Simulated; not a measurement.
CoO2 (P-3m1)

All numbers below come from an electronic-structure code, DFT r2SCAN, scalar-relativistic, plane waves, PAW.

Settings: cutoff 500 eV, Γ-centred mesh 18×18×10 on the computed 3-atom cell, Gaussian smearing of 0.10 eV; collinear spin from starting moments 0.74 0.15 0.15 μB.

The structure is relaxed at this level of theory with its symmetry kept. Whether it is the stable form of this composition wasn't checked.

```
CELL_PARAMETERS angstrom
2.77925 0.00000 0.00000
-1.38962 2.40690 0.00000
0.00000 0.00000 4.48054
ATOMIC_POSITIONS crystal
Co 0.00000 0.00000 0.00000
O 0.33333 0.66667 0.20741
O 0.66667 0.33333 0.79259
```

* Space group: P-3m1 (No. 164)
* Volume per atom: 67.4 bohr³
* Formation energy from the elements' standard states (uncorrected): -0.992 eV/atom
* Generalised Kohn–Sham band gap: none (metal)
* Density of states at the Fermi level: 1.77 states/eV per cell
* Löwdin character within 0.5 eV of the Fermi level: Co 3d 66 %, O 2p 32 %
* Bader charges (e): Co (1 in the cell) 1.63, O (2 in the cell) -0.81
* Total moment: 1.00 μB per cell
* Site moments (μB; atoms counted from 1 over the whole cell): Co (atom 1) 0.67, O (atom 2) 0.13, O (atom 3) 0.13

The state reached may not be the lowest one. The cell holds one magnetic atom, so it can only be ferromagnetic; an antiferromagnetic order may lie lower. The cell holds layers, and where no dispersion correction was added their binding is poorly described.

Only this magnetic start was tried.

Time and hardware: of two timed runs behind this (inputs of 2 to 3 atoms), the shorter needed 1.8 min of wall time and the longer 2.1 min, on one thread (processor not recorded). The program was a development build.
